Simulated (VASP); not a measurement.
**LiHF2 in VASP: how settings move the PBE single point**

Aim: see what changed inputs do to the PBE single point of LiHF2 in the database structure, under +2.3 % strain along y alone.

Code: VASP 6.6.1. PAW datasets, plane waves. Computed at 0 K without zero-point motion; spin polarisation is off.

**1. The structure to begin with**

The cell comes from an earlier relaxation with r2SCAN+rVV10 in another program, then strained, with the atoms relaxed again.

The symmetry is C2/m (No. 12, monoclinic); a = 5.084 Å, b = 3.003 Å, c = 4.684 Å, β = 111.3° in the conventional setting, 8.33 Å³ an atom. Near Li stand 6 F at 1.99–2.02 Å; near H stand 2 F at 1.14 Å; near F stand 1 H at 1.14 Å.

The structure in full:

```
CELL_PARAMETERS angstrom
2.52912 -1.50137 -0.25696
2.52912 1.50137 -0.25696
-2.92719 0.00000 4.68457
ATOMIC_POSITIONS crystal
Li 0.00000 0.00000 0.00000
H 0.00000 0.00000 0.50000
F 0.17367 0.17367 0.76011
F 0.82633 0.82633 0.23989
```

**2. Reference**

File INCAR:

```
ENCUT = 520.000000
SIGMA = 0.020000
EDIFF = 1.00e-07
GGA = PE
PREC = Accurate
IBRION = -1
ISIF = 2
ISMEAR = -1
NBANDS = 17
NELM = 120
NSW = 0
LASPH = .TRUE.
LCHARG = .TRUE.
LELF = .TRUE.
LWAVE = .FALSE.
LREAL = .FALSE.
```

File KPOINTS:

```
KPOINTS created by Atomic Simulation Environment
0
Gamma
10 10 6
0 0 0
```

File POSCAR:

```
Li H  F
 1.0000000000000000
     2.5291183803999999   -1.5013741091999999   -0.2569579513000000
     2.5291183803999999    1.5013741091999999   -0.2569579513000000
    -2.9271925867999999    0.0000000000000000    4.6845733073000000
 Li  H   F
   1   1   2
Cartesian
  0.0000000000000000 -0.0000000000000000  0.0000000000000000
 -1.4635962934000002  0.0000000000000000  2.3422866536500004
 -1.3465208677331229 -0.0000000000000000  3.4715312151635982
  3.4775650417331221 -0.0000000000000001  0.6991261895364026
```

A file KPOINTS_OPT adds named points for the levels; it doesn't enter the self-consistent loop.

Potentials: the recommended PBE PAW datasets, 18 valence electrons.

Run with:

```bash
> mpirun -np 1 vasp_std
```

**3. Altered input 1**

File INCAR:

```
EDIFF = 1.00e-07
GGA = PE
PREC = Accurate
IBRION = -1
ISIF = 2
NBANDS = 17
NELM = 120
NSW = 0
LASPH = .TRUE.
LCHARG = .FALSE.
LWAVE = .FALSE.
LREAL = .FALSE.
ISMEAR = 0
SIGMA = 0.5
ENCUT = 350
```

KPOINTS is that of step 2.

POSCAR is that of step 2.

**4. Altered input 2**

File INCAR:

```
ENCUT = 520.000000
SIGMA = 0.020000
EDIFF = 1.00e-07
GGA = PE
IBRION = -1
ISIF = 2
ISMEAR = -1
NBANDS = 17
NELM = 120
NSW = 0
LASPH = .TRUE.
LCHARG = .FALSE.
LWAVE = .FALSE.
LREAL = .FALSE.
PREC = Medium
MAXMIX = 5
```

KPOINTS is that of step 2.

POSCAR is that of step 2.

**5. Altered input 3**

Changes to INCAR since step 2:

```diff
@@ -9,8 +9,7 @@
 NBANDS = 17
-NELM = 120
 NSW = 0
 LASPH = .TRUE.
-LCHARG = .TRUE.
-LELF = .TRUE.
+LCHARG = .FALSE.
 LWAVE = .FALSE.
 LREAL = .FALSE.
+NELM = 3
```

KPOINTS is that of step 2.

POSCAR is that of step 2.

What does the calculation give? Wanted: for each run, changed; ending; energy change; pressure; electronic steps; usable.

**Answer**, as computed:

| run | changed | ending | energy change (meV/atom) | pressure (GPa) | gap on the mesh (eV; negative: overlap) | electronic steps | time | usable |
| --- | --- | --- | --- | --- | --- | --- | --- | --- |
| ref. | – | converged | 0 | 3.4 | 8.32 | 13 | 58 s | yes |
| 1 | ISMEAR = 0, SIGMA = 0.5, ENCUT = 350 | converged | -65.0 | -29.7 | 8.51 | 14 | 37 s | no |
| 2 | PREC = Medium, MAXMIX = 5 | converged | -0.7 | 3.4 | 8.32 | 15 | 28 s | yes |
| 3 | NELM = 3 | not converged | – | – | – | 3 | 14 s | no |

**Reading.** Of 3 altered inputs, 1 gave no result, 1 ended normally on a faulty or unsound input, 1 gave usable results. «PREC = Medium, MAXMIX = 5» moves the energy by -0.7 meV/atom.

Run times: 4 timed runs behind this (inputs of 4 atoms; 1 unconverged or failed) lasted 14 to 58 s of wall time each, on one MPI rank of Intel Xeon Platinum 8488C. Among them: PBE single point, 58 s. The hosts were shared with other jobs.
